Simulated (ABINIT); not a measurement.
## HgS: single point with PBEsol

The system is HgS.

```
CELL_PARAMETERS angstrom
0.00000 2.92585 2.92585
2.92585 0.00000 2.92585
2.92585 2.92585 0.00000
ATOMIC_POSITIONS crystal
Hg 0.00000 0.00000 0.00000
S 0.75000 0.75000 0.75000
```

Measurements of this composition are mostly on another form, of space group No. 152.

- Program: ABINIT 10.8.3 (patched build)
- Task: single point
- Functional: PBEsol
- Potentials or basis: JTH PAW PBE v2.0
- Cutoff: 435 eV
- k mesh: 6 × 6 × 6
- Occupations: fermi-dirac, width 0.05 eV
- Spin: spin-orbit coupling, no magnetisation
- Fine-grid cutoff: 870.764 eV

| Quantity | Value |
| --- | --- |
| Pressure | 0.5 GPa |
| Band gap on the k mesh | 0.12 eV, direct |
| Valence electrons inside the program's atomic spheres | Hg 9.95; S 3.49 |

Levels at points of the mesh, in eV from the valence-band top:
```tsv
k point	band 15	band 16	band 17	band 18	band 19	band 20	band 21	band 22
(0.00, 0.00, 0.00)	0.00	0.00	0.00	0.00	0.12	0.12	4.93	4.93
(0.50, 0.00, 0.00)	-0.99	-0.99	-0.95	-0.95	1.52	1.52	6.23	6.23
(0.50, 0.50, 0.00)	-2.41	-2.41	-2.29	-2.29	3.19	3.19	3.28	3.28
```

It took 110 s on 1 thread of Arm Neoverse V1, on a shared host, peak memory 0.13 GiB.

Caveat: the PAW data sets were made with another functional, which shifts forces and pressure a little. As with any semilocal functional, this PBEsol gap is likely too small.
